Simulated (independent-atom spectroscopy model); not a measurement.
# Microprobe k-ratios of LiInW₂O₈

Material: LiInW₂O₈, density 7.013 g/cm³ (from a DFT-relaxed cell). Simulated microprobe data: single-scattering Monte Carlo (8000 tracks, Dirac elastic cross sections, Joy-Luo stopping), k-ratios against notional pure-element standards, absorption on the way out, no fluorescence or Coster-Kronig feeding. H to Be give no line. Absorption of lines under 1 keV comes from tables that are poor there, so their k-ratios are uncertain by tens of per cent; lines near an edge of the matrix are ill-defined too.

Beam 25 keV at normal incidence, take-off angle 52.5°.

```
 line  mass share (%)  k-ratio  k / mass fraction  escaping fraction  mean depth (nm)
In Lα            18.6    0.139               0.75               0.64              550
 W Lα            59.6    0.523               0.88               0.95              450
 O Kα            20.7   0.0557               0.27               0.10              620
```

Run: 1.0 s of CPU time on 1 thread of Intel(R) Xeon(R) Processor @ 2.60GHz (shared host), peak memory 0.87 GiB. The time includes the standards where they had not yet been cached.
